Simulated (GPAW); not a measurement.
## LiO in GPAW: the effect of functional

LiO:

```
O Li
1.0
     2.67161    0.00000    0.00000
     0.00000    2.67161    0.00000
     0.00000    0.00000    2.13188
O Li
1 1
Direct
  0.50000 0.50000 0.50000
  0.00000 0.00000 0.00000
```

The cell comes from a database or a generator and needn't be the stable form of this composition.

Alike in all runs:

| Property | Result |
| --- | --- |
| Program | GPAW 26.7.0 |
| Task | band structure |
| Cutoff | 800 eV |
| Basis | pw |
| k mesh | 10 × 10 × 12 |
| Occupations | fermi-dirac, width 0.05 eV |
| Spin | no spin polarisation |

One run gave: pressure -8.7 GPa. Which functional did it use?
A. LDA
B. BLYP
C. RPBE
D. PBE
E. revPBE

A.

```tsv
functional	potentials or basis	pressure (GPa)
LDA	the program's PAW data sets (release 1.2.1) made for this functional	-8.7
PBE	GPAW PAW data sets (gpaw-data 1.2.1)	0.0
PBEsol	PAW data sets generated in the run's folder for this functional	-5.4
RPBE	the program's PAW data sets (release 1.2.1) made for this functional	4.2
revPBE	the program's PAW data sets (release 1.2.1) made for this functional	3.8
BLYP	PAW data sets generated in the run's folder for this functional	0.7
r2SCAN	GPAW PAW data sets (gpaw-data 1.2.1)	-3.8
```

Caveats: an odd number of electrons without spin polarisation forces a metal; a magnetic or distorted state may lie lower; the PAW data sets were made with another functional, which shifts forces and pressure a little (some runs).

Wall times with 2 atoms in the input: BLYP band structure, 14 s; LDA band structure, 14 s; revPBE band structure, 15 s; PBE band structure, 15 s; RPBE band structure, 16 s; PBEsol band structure, 16 s; r2SCAN band structure, 40 s. They ran on one thread of Intel Xeon 6975P-C (Granite Rapids). The times give a sense of scale, and aren't a controlled comparison. The hosts were shared with other jobs.
